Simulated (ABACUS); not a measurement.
# InAs (F-43m) in ABACUS: settings compared

One crystal, InAs, is run at these levels: MS2, LDA-PW92; tasks: single point, relaxation of cell and atoms.

All numbers are computed with ABACUS 3.10.1; they aren't measurements. Logs are shortened: lines on timing, memory, paths and dates and some standing lists are left out, and cuts for length are marked.

**Measured values to compare with.**

A printed reference work, data compilation reports, for a bulk crystal of InAs at 4.2 K: band gap 0.418 eV (direct).

The results are compared with them further down.

### 1 The structure

The structure is cubic, space group F-43m (No. 216). Conventional cell: a = 6.036 Å, b = 6.036 Å, c = 6.036 Å, α = 90.00°, β = 90.00°, γ = 90.00°. Around In (site symmetry -43m) lie 4 As at 2.61 Å. As (site symmetry -43m) has 4 In at 2.61 Å as nearest neighbours.

### 2 Single point, MS2

Contents of run_abacus.py:

```python
"""ABACUS run from a structure file: ASE reads it, the script writes STRU, KPT and INPUT."""
import re
import subprocess
from ase.io import read
from ase.units import Bohr

atoms = read("InAs.xyz")
atoms = atoms[(-atoms.numbers).argsort(kind="stable")]  # ABACUS lists atoms element by element
pseudo = {'In': 'In_ONCV_PBE-1.2.upf', 'As': 'As_ONCV_PBE-1.2.upf'}
orbital = {}
magmoms = None
kmesh = [5, 5, 5]
params = {
    'suffix': 'InAs',
    'calculation': 'scf',
    'basis_type': 'pw',
    'pseudo_dir': './',
    'symmetry': 1,
    'dft_functional': 'MGGA_X_MS2+GGA_C_REGTPSS',
    'ecutwfc': 97,
    'pseudo_rcut': 10,
    'nspin': 1,
    'nbands': 19,
    'ks_solver': 'dav',
    'smearing_method': 'fd',
    'smearing_sigma': 0.00367493,
    'scf_thr': 1e-08,
    'scf_nmax': 100,
    'mixing_type': 'broyden',
    'mixing_beta': 0.7,
    'cal_force': 1,
    'cal_stress': 1,
    'mixing_tau': 1,
    'out_chg': 1,
    'kpar': 4,
}

symbols = atoms.get_chemical_symbols()
elements = list(dict.fromkeys(symbols))
lines = ["ATOMIC_SPECIES"] + [f"{e} {atoms.get_masses()[symbols.index(e)]:.4f} {pseudo[e]}" for e in elements]
if orbital:
    lines += ["", "NUMERICAL_ORBITAL"] + [orbital[e] for e in elements]
lines += ["", "LATTICE_CONSTANT", f"{1 / Bohr:.10f}", "", "LATTICE_VECTORS"]
lines += [" ".join(f"{x:.10f}" for x in v) for v in atoms.cell]
lines += ["", "ATOMIC_POSITIONS", "Direct"]
for e in elements:
    lines += ["", e, "0.0", str(symbols.count(e))]
    for i, p in enumerate(atoms.get_scaled_positions(wrap=False)):
        if symbols[i] == e:
            mag = "" if magmoms is None else " mag " + " ".join(str(x) for x in (magmoms[i] if isinstance(magmoms[i], list) else [magmoms[i]]))
            lines.append(" ".join(f"{x:.10f}" for x in p) + " 1 1 1" + mag)
open("STRU", "w").write("\n".join(lines) + "\n")
open("KPT", "w").write("K_POINTS\n0\nGamma\n%d %d %d 0 0 0\n" % tuple(kmesh))
open("INPUT", "w").write("INPUT_PARAMETERS\n" + "".join(f"{k:<20s}{v}\n" for k, v in params.items()))

done = subprocess.run(['mpirun', '-np', '4', 'abacus'])
if done.returncode:
    raise SystemExit(done.returncode)
log = open("OUT.InAs/running_scf.log").read()
print("final energy (eV):", re.findall(r"FINAL_ETOT_IS (\S+)", log))
```

Contents of InAs.xyz:

```xyz
2
Lattice="0.0000000000 3.0180000000 3.0180000000 3.0180000000 0.0000000000 3.0180000000 3.0180000000 3.0180000000 0.0000000000" Properties=species:S:1:pos:R:3 pbc="T T T"
In     0.0000000000      0.0000000000      0.0000000000
As     4.5270000000      4.5270000000      4.5270000000
```

Potentials or basis: SG15 ONCV 1.2 PBE, plane waves.

Launch:

```bash
OMP_NUM_THREADS=1 python run_abacus.py > log
```

running log:

```text
ABACUS v3.10.1

               Atomic-orbital Based Ab-initio Computation at UStc

 ------------------------------------------------------------------------------------

 READING GENERAL INFORMATION
                           global_out_dir = OUT.InAs/
                           global_in_card = INPUT
                               pseudo_dir = ./
                              orbital_dir =
                                    DSIZE = 4
                                    GSIZE = 1

 READING UNITCELL INFORMATION
                                    ntype = 2
                  lattice constant (Bohr) = 1.88973
              lattice constant (Angstrom) = 1

 READING ATOM TYPE 1
                               atom label = In
                      L=0, number of zeta = 1
                      L=1, number of zeta = 1
                      L=2, number of zeta = 1
             number of atom for this type = 1

 READING ATOM TYPE 2
                               atom label = As
                      L=0, number of zeta = 1
                      L=1, number of zeta = 1
                      L=2, number of zeta = 1
             number of atom for this type = 1

                        TOTAL ATOM NUMBER = 2
DIRECT COORDINATES
    atom                   x                   y                   z     mag                  vx                  vy                  vz
taud_In1            0.0000000000        0.0000000000        0.0000000000  0.0000        0.0000000000        0.0000000000        0.0000000000
taud_As1            0.7500000000        0.7500000000        0.7500000000  0.0000        0.0000000000        0.0000000000        0.0000000000

                          Volume (Bohr^3) = 371.009
                             Volume (A^3) = 54.9778

 Lattice vectors: (Cartesian coordinate: in unit of a_0)
                   +0              +3.018              +3.018
               +3.018                  +0              +3.018
               +3.018              +3.018                  +0
 Reciprocal vectors: (Cartesian coordinate: in unit of 2 pi/a_0)
            -0.165673           +0.165673           +0.165673
            +0.165673           -0.165673           +0.165673
            +0.165673           +0.165673           -0.165673
 The esolver type has been set to : ksdft_pw

                PAO radial cut off (Bohr) = 10

 Read in pseudopotential file is In_ONCV_PBE-1.2.upf
                     pseudopotential type = NC
          exchange-correlation functional = PBE
                 nonlocal core correction = 0
                        valence electrons = 13
                                     lmax = 2
                           number of zeta = 0
                     number of projectors = 6
                           L of projector = 0
                           L of projector = 0
                           L of projector = 1
                           L of projector = 1
                           L of projector = 2
                           L of projector = 2
 XC functional updated to : MGGA_X_MS2+GGA_C_REGTPSS
          exchange-correlation functional = MGGA_X_MS2+GGA_C_REGTPSS
                PAO radial cut off (Bohr) = 10

 Read in pseudopotential file is As_ONCV_PBE-1.2.upf
[... 156 lines left out ...]
 --------------- sum -------------------
        1            475           6735

 SETUP NONLOCAL PSEUDOPOTENTIALS IN PLANE WAVE BASIS
 In non-local projectors:
 projector 1 L=0
 projector 2 L=0
 projector 3 L=1
 projector 4 L=1
 projector 5 L=2
 projector 6 L=2
 As non-local projectors:
 projector 1 L=0
 projector 2 L=0
 projector 3 L=1
 projector 4 L=1
 projector 5 L=2
 projector 6 L=2
      TOTAL NUMBER OF NONLOCAL PROJECTORS = 36

 Init Non-Local PseudoPotential table :
 Init Non-Local-Pseudopotential done.

                                     npwx = 6000

 -------------------------------------------
 SELF-CONSISTENT
 -------------------------------------------
                                 init_chg = atomic

 PW ALGORITHM --------------- ION=   1  ELEC=   1--------------------------------

 Notice: Threshold on eigenvalues was too large.
 hsover_error=0.18 > DRHO=0.103772
 Origin diag ethr = 0.01
 New diag ethr = 0.000576514

 Density error is 0.0989612157419
                          Error Threshold = 0.000576513571448
----------------------------------------------------------
     Energy           Rydberg                 eV
----------------------------------------------------------
 E_KohnSham     -115.3518386916      -1569.4422809827
 E_Harris       -116.4983476601      -1585.0413357619
 E_Fermi        0.6693344550         9.1067624551
----------------------------------------------------------
[... 87 lines left out ...]
 Density error is 1.9284240689e-09
                          Error Threshold = 1.39947955509e-10
----------------------------------------------------------
     Energy           Rydberg                 eV
----------------------------------------------------------
 E_KohnSham     -115.5147273293      -1571.6584945953
 E_KS(sigma->0) -115.5147111868      -1571.6582749650
 E_Harris       -115.5149422276      -1571.6614184362
 E_band         -1.6666133708        -22.6754382054
 E_one_elec     -44.3743770301       -603.7443728101
 E_Hartree      31.3674148371        426.7755733141
 E_xc           -15.3885664052       -209.3721871621
 E_Ewald        -87.1191664460       -1185.3170686765
 E_entropy(-TS) -0.0000322851        -0.0004392607
 E_descf        0.0000000000         0.0000000000
 E_exx          0.0000000000         0.0000000000
 E_Fermi        0.6661737069         9.0637582711
----------------------------------------------------------

 charge density convergence is achieved
 final etot is -1571.6584946 eV
 EFERMI = 9.0637582711 eV

 STATE ENERGY(eV) AND OCCUPATIONS    NSPIN == 1
 1/3 kpoint (Cartesian) = 0.0000 0.0000 0.0000 (5961 pws)
       1       -5.31215      0.0160000
       2       -5.31215      0.0160000
       3       -5.31215      0.0160000
       4       -5.16747      0.0160000
       5       -5.16747      0.0160000
       6       -3.98695      0.0160000
[... 53 lines left out ...]
      18        23.5502        0.00000
      19        23.5502        0.00000

------------------------------------------------------------------------------------------
 TOTAL-FORCE (eV/Angstrom)
------------------------------------------------------------------------------------------
                       In1         0.0000000000         0.0000000000         0.0000000000
                       As1         0.0000000000         0.0000000000         0.0000000000
------------------------------------------------------------------------------------------

----------------------------------------------------------------
 TOTAL-STRESS (KBAR)
----------------------------------------------------------------
       296.0405590366         0.0000000000        -0.0000000000
         0.0000000000       296.0405590366        -0.0000000000
         0.0000000000        -0.0000000000       296.0405590366
----------------------------------------------------------------
 TOTAL-PRESSURE: 296.040559 KBAR

 --------------------------------------------
 !FINAL_ETOT_IS -1571.6584945953288752 eV
 --------------------------------------------
```

INPUT:

```text
INPUT_PARAMETERS
suffix              InAs
calculation         scf
basis_type          pw
pseudo_dir          ./
symmetry            1
dft_functional      MGGA_X_MS2+GGA_C_REGTPSS
ecutwfc             97
pseudo_rcut         10
nspin               1
nbands              19
ks_solver           dav
smearing_method     fd
smearing_sigma      0.00367493
scf_thr             1e-08
scf_nmax            100
mixing_type         broyden
mixing_beta         0.7
cal_force           1
cal_stress          1
mixing_tau          1
out_chg             1
kpar                4
```

It took 30 s on 4 MPI ranks of Intel Xeon Platinum 8488C (Sapphire Rapids), shared host; peak memory 0.56 GiB.

What came out:

```
Free energy            : -1571.6585 eV
Pressure               : 29.6 GPa
Band gap on the k mesh : 0.33 eV, direct
```

Levels at points of the mesh, in eV from the valence-band top:
```csv
k point,band 6,band 7,band 8,band 9,band 10,band 11,band 12,band 13
"(0.00, 0.00, 0.00)",-12.86,0.00,0.00,0.00,0.33,4.27,4.27,4.27
```

Caveat: the pressure on the cell as given is tens of GPa; the potentials were made for another functional, which shifts forces and pressure; spin-orbit coupling is left out, which moves the levels of the heavy elements.

### 3 Single point, LDA-PW92

run_abacus.py: that of step 2 with these lines changed.

```diff
@@ -6,8 +6,8 @@
 
-atoms = read("InAs.xyz")
+atoms = read("POSCAR")
 atoms = atoms[(-atoms.numbers).argsort(kind="stable")]  # ABACUS lists atoms element by element
-pseudo = {'In': 'In_ONCV_PBE-1.2.upf', 'As': 'As_ONCV_PBE-1.2.upf'}
+pseudo = {'In': 'in_lda_v1.4.uspp.F.UPF', 'As': 'as_lda_v1.uspp.F.UPF'}
 orbital = {}
 magmoms = None
-kmesh = [5, 5, 5]
+kmesh = [6, 6, 6]
 params = {
@@ -18,4 +18,4 @@
     'symmetry': 1,
-    'dft_functional': 'MGGA_X_MS2+GGA_C_REGTPSS',
-    'ecutwfc': 97,
+    'dft_functional': 'LDA_X+LDA_C_PW',
+    'ecutwfc': 40,
     'pseudo_rcut': 10,
@@ -32,3 +32,3 @@
     'cal_stress': 1,
-    'mixing_tau': 1,
+    'ecutrho': 320,
     'out_chg': 1,
```

Contents of POSCAR:

```
InAs
1.0
    0.0000000000      3.0180000000      3.0180000000
    3.0180000000      0.0000000000      3.0180000000
    3.0180000000      3.0180000000      0.0000000000
In As
1 1
Direct
    0.0000000000      0.0000000000      0.0000000000
    0.7500000000      0.7500000000      0.7500000000
```

Potentials or basis: GBRV ultrasoft 1.5 LDA, plane waves.

Launch:

```bash
OMP_NUM_THREADS=1 python run_abacus.py > log
```

It took 15 s on 4 MPI ranks of Intel Xeon Platinum 8488C (Sapphire Rapids), shared host; peak memory 0.76 GiB.

Results (log left out):

| Item | Value |
| --- | --- |
| Free energy | -2353.3782 eV |
| Pressure | -0.6 GPa |
| Band gap on the k mesh | none (metal or under the smearing width) |

Levels at points of the mesh, in eV from the Fermi level:
```
           k point  band 6  band 7  band 8  band 9  band 10  band 11  band 12  band 13
(0.00, 0.00, 0.00)  -12.03   -0.47   -0.04   -0.04    -0.04     3.78     3.78     3.78
(0.50, 0.50, 0.50)  -10.52   -5.93   -1.05   -1.05     0.74     4.57     4.57     6.66
(0.50, 0.50, 0.00)   -9.97   -6.01   -2.41   -2.41     1.37     1.91     8.97     9.13
```

Caveat: this crystal is a semiconductor, whose small gap the functional closes, so the metal is an error of the method.

### 4 Relaxation of cell and atoms, LDA-PW92

Contents of INPUT:

```
INPUT_PARAMETERS
suffix              InAs
calculation         cell-relax
basis_type          pw
pseudo_dir          ./
latname             fcc
symmetry            1
dft_functional      LDA_X+LDA_C_PW
ecutwfc             40
pseudo_rcut         10
nspin               1
nbands              13
ks_solver           dav
smearing_method     fd
smearing_sigma      0.00367493
scf_thr             1e-08
scf_nmax            100
mixing_type         broyden
mixing_beta         0.7
cal_force           1
cal_stress          1
ecutrho             320
relax_nmax          60
force_thr_ev        0.02
relax_method        cg
out_stru            1
stress_thr          1
kpar                4
```

Contents of STRU:

```
ATOMIC_SPECIES
In 114.8180 in_lda_v1.4.uspp.F.UPF
As 74.9216 as_lda_v1.uspp.F.UPF

LATTICE_CONSTANT
11.4063868882

ATOMIC_POSITIONS
Direct

In
0.0
1
0.0000000000 0.0000000000 0.0000000000 1 1 1

As
0.0
1
0.2500000000 0.2500000000 0.2500000000 1 1 1
```

Contents of KPT:

```
K_POINTS
0
Gamma
6 6 6 0 0 0
```

Launch:

```bash
OMP_NUM_THREADS=1 mpirun -np 4 abacus > log
```

Wall time 41 s (4 MPI ranks of Intel Xeon Platinum 8488C (Sapphire Rapids), shared host); peak memory 0.76 GiB.

It converged, with:

- Free energy: -2353.3794 eV
- Relaxed volume: 27.19 Å³/atom
- Relaxed cell: a = 4.252 Å, b = 4.252 Å, c = 4.252 Å, α = 60.00°, β = 60.00°, γ = 60.00°
- Space group after relaxing (to 0.05 Å): F-43m (No. 216)
- Energy gained by relaxing: 0.6 meV/atom
- Ionic steps: 3
- Pressure after relaxing: 0.0 GPa
- Band gap on the k mesh: none (metal or under the smearing width)

Step by step:
```
step  energy change (eV)  largest force (eV/Å)  pressure (GPa)  volume (Å³)
   1              0.0000                0.0000           -0.64        54.98
   2             -0.0009                0.0000            0.34        54.08
   3             -0.0012                0.0000            0.00        54.38
```

Final structure:
```
CELL_PARAMETERS angstrom
-3.00694 0.00000 3.00694
0.00000 3.00694 3.00694
-3.00694 3.00694 0.00000
ATOMIC_POSITIONS crystal
In 0.00000 0.00000 0.00000
As 0.25000 0.25000 0.25000
```

Levels at points of the mesh, in eV from the Fermi level:
| k point | band 7 | band 8 | band 9 | band 10 | band 11 |
| --- | --- | --- | --- | --- | --- |
| (0.00, 0.00, 0.00) | -0.41 | -0.04 | -0.04 | -0.04 | 3.78 |
| (0.50, 0.50, 0.50) | -5.99 | -1.07 | -1.07 | 0.77 | 4.58 |
| (0.50, 0.50, 0.00) | -6.06 | -2.45 | -2.45 | 1.35 | 1.91 |

Caveat: this crystal is a semiconductor, whose small gap the functional closes, so the metal is an error of the method. Zero-point motion and thermal expansion aren't in these numbers.

### 5 Overview

```tsv
task	level	potentials or basis	cell	k mesh	cutoff (eV)	max steps of the relaxation	force threshold	optimiser	stress threshold	gap on the mesh (eV)	pressure (GPa)
single point	MS2	SG15 ONCV 1.2 PBE, plane waves	as given	5 × 5 × 5	1320	-	-	-	-	0.33	29.6
single point	LDA-PW92	GBRV ultrasoft 1.5 LDA, plane waves	as given	6 × 6 × 6	544	-	-	-	-	none	-0.6
relaxation of cell and atoms	LDA-PW92	GBRV ultrasoft 1.5 LDA, plane waves	relaxed	6 × 6 × 6	544	60	0.02 eV/Å	cg	1 kbar	none	0.0
```

Alike in all rows: no spin polarisation; smearing fermi-dirac 0.05 eV.

Caveats: this crystal is a semiconductor, whose small gap the functional closes, so the metal is an error of the method (some runs); the pressure on the cell as given is tens of GPa (some runs); the potentials were made for another functional, which shifts forces and pressure (some runs); spin-orbit coupling is left out, which moves the levels of the heavy elements (some runs).

Total energies depend on the potentials used, so only differences within one code and one set of settings carry meaning.

### 6 Comparison with measurements

Step 2. A measured gap of InAs is 0.418 eV (direct; 4.2 K; a printed reference work, data compilation); the calculated 0.33 eV misses it by -0.09 eV. Spin-orbit coupling on As, In is left out. The value is that of MS2, without temperature or zero-point motion.

Step 3. Against the measured gap of InAs, 0.418 eV (direct; 4.2 K; a printed reference work, data compilation), the calculated 0.00 eV is off by -0.42 eV. Spin-orbit coupling on As, In is left out. The value is that of LDA-PW92 on a finite k mesh, which can miss the band edges, without temperature or zero-point motion. Semilocal functionals fall short of measured gaps as a rule.
